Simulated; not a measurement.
CrB2:

```
Cr B
1.0
     2.97000    0.00000    0.00000
    -1.48500    2.57210    0.00000
     0.00000    0.00000    3.07000
Cr B
1 2
Direct
  0.00000 0.00000 0.00000
  0.66667 0.33333 0.50000
  0.33333 0.66667 0.50000
```

* Program: an electronic-structure code
* Task: single point
* Functional: PBEsol
* Potentials or basis: all-electron LAPW, scalar-relativistic
* Cutoff: 325 eV (chosen from the basis error)
* Basis error allowed: 0.001 eV/atom
* k mesh: 10 × 10 × 9
* Occupations: fermi-dirac, width 0.05 eV
* Spin: collinear spin, ferromagnetic start
* Starting moments: [3.0, 0.0, 0.0] μB

On this cell: pressure -11.4 GPa; largest force under 0.003 eV/Å; net moment 1.15 μB per cell; site moments Cr +1.15; B -0.01 μB; band gap on the k mesh none (metal or under the smearing width).

The same run follows on a disturbed copy (atoms moved at random, drawn with an rms of 0.05 Å):

```
Cr B
1.0
     2.97000    0.00000    0.00000
    -1.48500    2.57210    0.00000
     0.00000    0.00000    3.07000
Cr B
1 2
Direct
  0.00986 0.02030 0.00282
  0.66741 0.34116 0.48486
  0.33311 0.65366 0.51382
```

Question: What changes?

Answer: The energy (extrapolated to zero smearing) moves by +21.7 meV/atom; pressure -10.7 GPa; largest force 1.298 eV/Å; net moment 1.10 μB per cell; site moments Cr +1.09; B -0.01 μB; band gap on the k mesh none (metal or under the smearing width).

Forces on the atoms (eV/Å):
```
Cr   0.037 -0.515 -0.086
B    0.528 -0.586  0.478
B   -0.565  1.101 -0.391
```

Stress tensor (GPa, compression positive):
```
 -6.92  -1.68   0.03
 -1.68 -11.32  -0.07
  0.03  -0.07 -13.94
```

Caveats: a cell with one magnetic atom can't hold antiferromagnetic order, which such compounds often take.

Of two timed runs behind this (PBEsol single point; inputs of 3 atoms), the shorter took 16 s of wall time and the longer 2.1 min, on 4 threads of AMD EPYC 7R43 (Zen 3). Launch command: `dft run input.yaml --threads 4 --pin off --max-ram 12288MiB --backend cpu --events-out ev --progress --plain --runs-dir out`. The hosts were shared, so the times are rough. The program was a development build.
